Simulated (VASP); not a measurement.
# WS2 (Tungstenite) (P6_3/mmc) in VASP: notebook, part 3 of 3

VASP 6.6.1. The steps go on from the part before.

## 6. Relaxation of cell and atoms, PBE+D3(BJ)

Contents of INCAR:

```
SYSTEM = WS2
PREC = Accurate
ENCUT = 600
EDIFF = 1E-6
ISMEAR = 0
SIGMA = 0.03
LREAL = .FALSE.
LASPH = .TRUE.
NELM = 80
ALGO = Normal
ISIF = 3
LWAVE = .FALSE.
LCHARG = .FALSE.
GGA = PE
IVDW = 12
IBRION = 2
NSW = 90
EDIFFG = -0.01
KPAR = 2
```

Contents of KPOINTS:

```
Automatic mesh
0
G
  12 12 3
  0 0 0
```

Contents of POSCAR:

```
WS2
1.0
    3.1800000000      0.0000000000      0.0000000000
   -1.5900000000      2.7539607840      0.0000000000
    0.0000000000      0.0000000000     12.5000000000
W S
2 4
Direct
    0.3333333333      0.6666666667      0.2500000000
    0.6666666667      0.3333333333      0.7500000000
    0.3333333333      0.6666666667      0.6250000000
    0.6666666667      0.3333333333      0.1250000000
    0.3333333333      0.6666666667      0.8750000000
    0.6666666667      0.3333333333      0.3750000000
```

Potentials or basis: VASP PAW PBE potentials, release 64 (W_sv, S).

Command:

```bash
cat potpaw_PBE.64/W_sv/POTCAR potpaw_PBE.64/S/POTCAR > POTCAR
mpirun -np 2 vasp_std > vasp.out
```

OUTCAR:

```text
SYSTEM = WS2
   PREC = Accurate
   ENCUT = 600
   EDIFF = 1E-6
   ISMEAR = 0
   LREAL = .FALSE.
   LASPH = .TRUE.
   NELM = 80
   ISIF = 3
   GGA = PE
   IVDW = 12
   IBRION = 2
   NSW = 90
   EDIFFG = -0.01
 IVDW          = 12

 ion  position               nearest neighbor table
   1  0.333  0.667  0.250-   4 2.41   6 2.41   4 2.41   6 2.41   4 2.41   6 2.41
   2  0.667  0.333  0.750-   3 2.41   5 2.41   3 2.41   5 2.41   3 2.41   5 2.41
   3  0.333  0.667  0.625-   2 2.41   2 2.41   2 2.41
   4  0.667  0.333  0.125-   1 2.41   1 2.41   1 2.41
   5  0.333  0.667  0.875-   2 2.41   2 2.41   2 2.41
   6  0.667  0.333  0.375-   1 2.41   1 2.41   1 2.41

  LATTYP: Found a hexagonal cell.
 ALAT       =     3.1800000000
 C/A-ratio  =     3.9308176101

  Lattice vectors:

 A1 = (   3.1800000000,   0.0000000000,   0.0000000000)
 A2 = (  -1.5900000000,   2.7539607840,   0.0000000000)
 A3 = (   0.0000000000,   0.0000000000,  12.5000000000)

Analysis of symmetry for initial positions (statically):
=====================================================================
 Subroutine PRICEL returns:
 Original cell was already a primitive cell.

 Routine SETGRP: Setting up the symmetry group for a
 hexagonal supercell.

 Subroutine GETGRP returns: Found 24 space group operations
 (whereof 12 operations were pure point group operations)
 out of a pool of 24 trial point group operations.

The static configuration has the point symmetry D_3d.
 The point group associated with its full space group is D_6h.

Analysis of symmetry for dynamics (positions and initial velocities):
=====================================================================
 Subroutine PRICEL returns:
 Original cell was already a primitive cell.

 Routine SETGRP: Setting up the symmetry group for a
 hexagonal supercell.

 Subroutine GETGRP returns: Found 24 space group operations
 (whereof 12 operations were pure point group operations)
 out of a pool of 24 trial point group operations.

The dynamic configuration has the point symmetry D_3d.
 The point group associated with its full space group is D_6h.

 Subroutine INISYM returns: Found 24 space group operations
 (whereof 12 operations are pure point group operations),
[... 124 lines left out ...]
     AMIX_MAG =   1.60;   BMIX_MAG =  1.00
  volume/ion in A,a.u.               =      18.24       123.12
  Fermi-wavevector in a.u.,A,eV,Ry     =   1.277353  2.413847 22.199688  1.631631
  Thomas-Fermi vector in A             =   2.409958
   LORBIT       =      0    0 simple, 1 ext, 2 COOP (PROOUT), +10 PAW based schemes
   GGA     = PE    functional components
   LHFCALC =     F    Hartree Fock is set to
   AEXX    =    0.0000 exact exchange contribution
   IVDW    =    12    specifies the selected vdW correction
   LEPSILON=     F    determine dielectric tensor
   LRPA    =     F    only Hartree local field effects (RPA)
 conjugate gradient relaxation of ions
 non-spin polarized calculation
 Gauss-broadening in eV      SIGMA  =   0.03
  energy-cutoff  :      600.00
  volume of cell :      109.47
 maximum number of plane-waves:      3677
 NGX is ok and might be reduce to    28
   NGX = 13   NGY = 13   NGZ = 49

--------------------------------------- Ionic step        1  -------------------------------------------

 number of electron      51.9999998 magnetization

 Free energy of the ion-electron system (eV)
  ---------------------------------------------------
  ext. energy  EPLUGINS =         0.00000000
  ---------------------------------------------------
  free energy    TOTEN  =       -47.28280794 eV

  energy without entropy =      -47.28280794  energy(sigma->0) =      -47.28280794

------------------------ aborting loop because EDIFF is reached ----------------------------------------

 Edisp (eV)   -2.48643

 E8    (eV) :    -1.0443
[... 117 lines left out ...]
  FREE ENERGIE OF THE ION-ELECTRON SYSTEM (eV)
  ---------------------------------------------------
  free  energy   TOTEN  =       -49.7811040351 eV

  energy  without entropy=      -49.7811040351  energy(sigma->0) =      -49.78110404

[... ionic steps 4 to 9 ...]

--------------------------------------- Ionic step       10  -------------------------------------------

 number of electron      51.9999999 magnetization

------------------------ aborting loop because EDIFF is reached ----------------------------------------
[... 83 lines left out ...]
--------------------------------------- Ionic step       12  -------------------------------------------

 number of electron      51.9999999 magnetization

 Free energy of the ion-electron system (eV)
  ---------------------------------------------------
  ext. energy  EPLUGINS =         0.00000000
  ---------------------------------------------------
  free energy    TOTEN  =       -47.19329188 eV

  energy without entropy =      -47.19329188  energy(sigma->0) =      -47.19329188

 E-fermi :   7.9139     XC(G=0): -11.0746

 val. band max:        7.7235541917   @ k =   0.0000   0.0000   0.0000
 cond. band min:       8.6304761587   @ k =   0.1667   0.1667   0.0000
 fundamental gap:      0.9069219670
 Fermi energy:         7.9138517235

 k-point     1 :       0.0000    0.0000    0.0000
  band No.  band energies     occupation
      1     -66.9289      2.00000
      2     -66.9289      2.00000
      3     -31.1856      2.00000
      4     -31.1855      2.00000
      5     -31.0086      2.00000
      6     -31.0086      2.00000
[... 805 lines left out ...]
     30       9.8760      0.00000
     31      10.7529      0.00000

 [... further k-points ...]

------------------------ aborting loop because EDIFF is reached ----------------------------------------

 Edisp (eV)   -2.60890

 E8    (eV) :    -1.0964
[... 29 lines left out ...]
  FREE ENERGIE OF THE ION-ELECTRON SYSTEM (eV)
  ---------------------------------------------------
  free  energy   TOTEN  =       -49.8021943257 eV

  energy  without entropy=      -49.8021943257  energy(sigma->0) =      -49.80219433

 reached required accuracy - stopping structural energy minimisation
```

CONTCAR:

```text
WS2
   1.00000000000000
     3.1550967586464824    0.0000000000000000    0.0000000000000000
    -1.5775483793232412    2.7323939443521019    0.0000000000000000
    -0.0000000000000000    0.0000000000000000   12.1413677971286145
  W               S
     2     4
Direct
     0.3333333332999970    0.6666666667000030    0.2500000000000000
     0.6666666667000030    0.3333333332999970    0.7500000000000000
     0.3333333332999970    0.6666666667000030    0.6203170826951161
     0.6666666667000030    0.3333333332999970    0.1203170826951162
     0.3333333332999970    0.6666666667000030    0.8796829173048839
     0.6666666667000030    0.3333333332999970    0.3796829173048837

  0.00000000E+00  0.00000000E+00  0.00000000E+00
  0.00000000E+00  0.00000000E+00  0.00000000E+00
  0.00000000E+00  0.00000000E+00  0.00000000E+00
  0.00000000E+00  0.00000000E+00  0.00000000E+00
  0.00000000E+00  0.00000000E+00  0.00000000E+00
  0.00000000E+00  0.00000000E+00  0.00000000E+00
```

Wall time 5.9 min (2 MPI ranks of Intel Xeon 6975P-C (Granite Rapids), shared host); peak memory 0.35 GiB.

What came out:

- Free energy: -49.8022 eV
- Relaxed volume: 17.45 Å³/atom
- Relaxed cell: a = 3.155 Å, b = 3.155 Å, c = 12.141 Å, α = 90.00°, β = 90.00°, γ = 120.00°
- Space group after relaxing (to 0.05 Å): P6_3/mmc (No. 194)
- Energy gained by relaxing: 5.5 meV/atom
- Ionic steps: 12
- Pressure after relaxing: -0.1 GPa
- Band gap on the k mesh: 0.91 eV, indirect (least direct gap 1.83 eV)
- Dispersion energy per atom: -0.435 eV

Step by step:
```tsv
step	energy change (eV)	largest force (eV/Å)	pressure (GPa)	volume (Å³)
1	0.0000	0.1376	-1.52	109.47
2	-0.0075	0.3287	1.82	106.74
3	-0.0119	0.2556	0.51	107.76
4	-0.0146	0.0716	-0.68	107.53
5	-0.0164	0.0531	-0.22	107.62
6	-0.0201	0.0478	-0.21	107.24
7	-0.0288	0.0341	-0.15	106.08
8	-0.0309	0.0028	0.17	103.77
9	-0.0329	0.0242	0.02	104.82
10	-0.0329	0.0218	0.03	104.68
11	-0.0325	0.0731	-0.38	104.65
12	-0.0330	0.0017	-0.07	104.67
```

Final structure:
```
CELL_PARAMETERS angstrom
3.15510 0.00000 0.00000
-1.57755 2.73239 0.00000
0.00000 0.00000 12.14137
ATOMIC_POSITIONS crystal
W 0.33333 0.66667 0.25000
W 0.66667 0.33333 0.75000
S 0.33333 0.66667 0.62032
S 0.66667 0.33333 0.12032
S 0.33333 0.66667 0.87968
S 0.66667 0.33333 0.37968
```

Caveat: spin-orbit coupling is left out, which moves the levels of the heavy elements; an odd mesh through Γ misses points on the zone boundary, where band edges often lie. PBE gaps usually lie below the measured ones, often by a third to a half.

## 7. The runs side by side

```tsv
level	potentials or basis	gap on the mesh (eV)	pressure (GPa)	relaxed volume (Å³/atom)
LDA	VASP PAW LDA potentials, release 64 (W_sv, S)	0.85	0.0	17.19
rev-vdW-DF2	VASP PAW PBE potentials, release 64 (W_sv, S)	0.98	0.0	18.01
PBE+D3(BJ)	VASP PAW PBE potentials, release 64 (W_sv, S)	0.91	-0.1	17.45
```

Alike in all rows: task relaxation of cell and atoms; no spin polarisation; cell relaxed; k mesh 12 × 12 × 3; cutoff (eV) 600; smearing gaussian 0.03 eV.

Caveats: spin-orbit coupling is left out, which moves the levels of the heavy elements; an odd mesh through Γ misses points on the zone boundary, where band edges often lie; the PAW data sets were made with another functional, which shifts forces and pressure a little (some runs).

Total energies depend on the potentials used, so only differences within one code and one set of settings carry meaning.
